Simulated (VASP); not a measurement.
EuMn2P2:

```xyz
5
Lattice="4.1430 0.0000 0.0000 -2.0715 3.5879 0.0000 0.0000 0.0000 7.0340" Properties=species:S:1:pos:R:3 pbc="T T T"
Eu    0.0000    0.0000    0.0000
Mn    2.0715    1.1960    2.6729
Mn    0.0000    2.3920    4.3611
P     2.0715    1.1960    5.2052
P     0.0000    2.3920    1.8288
```

```yaml
Program: VASP 6.6.1
Task: single point
Functional: PBEsol
Potentials_or_basis: VASP PAW PBE potentials, release 64 (Eu, Mn_pv, P)
Cutoff: 520 eV
k_mesh: 8 × 8 × 4
Occupations: fermi-dirac, width 0.05 eV
Spin: collinear spin, ferromagnetic start
Starting_moments: "[7.0, 4.0, 4.0, 0.0, 0.0] μB"
```

On this cell: pressure -12.2 GPa; largest force 0.990 eV/Å; net moment 13.77 μB per cell; site moments Eu +6.48; Mn +3.34; P -0.10 μB; band gap on the k mesh none (metal or under the smearing width).

The same run follows on a disturbed copy (atoms moved at random, drawn with an rms of 0.05 Å):

```
Eu Mn P
1.0
     4.14300    0.00000    0.00000
    -2.07150    3.58794    0.00000
     0.00000    0.00000    7.03400
Eu Mn P
1 2 2
Direct
  0.99887 0.99890 0.99645
  0.67540 0.34792 0.38626
  0.33242 0.66883 0.61590
  0.65277 0.32945 0.74028
  0.32170 0.66872 0.26740
```

Problem. What does the disturbed cell give?

Solution. The energy (extrapolated to zero smearing) moves by -7.5 meV/atom; pressure -12.6 GPa; largest force 1.141 eV/Å; net moment 13.45 μB per cell; site moments Eu +6.49; Mn +3.21, +3.20; P -0.10, -0.11 μB; band gap on the k mesh none (metal or under the smearing width).

Forces on the atoms (eV/Å):
```
Eu  -0.150  0.003  0.155
Mn  -0.169 -0.121  0.041
Mn  -0.132 -0.077  0.088
P    0.215  0.127 -1.114
P    0.236  0.067  0.830
```

Stress tensor (GPa, compression positive):
```
-12.59   0.07  -0.13
  0.07 -12.64  -0.09
 -0.13  -0.09 -12.62
```

Caveats: the PAW data sets were made with another functional, which shifts forces and pressure a little; spin-orbit coupling is left out, which moves the levels of the heavy elements; without U or exact exchange the f levels are misplaced, which can close gaps and shift moments and volumes; only a ferromagnetic start was run, and an antiferromagnetic order may lie lower in energy.

Run times: of two timed runs behind this (PBEsol single point; inputs of 5 atoms), the shorter took 2.5 min of wall time and the longer 9.7 min, on 2 MPI ranks of Intel Xeon 6975P-C (Granite Rapids). Launch command: `mpirun -np 2 vasp_std > vasp.out`. The hosts were shared with other jobs.
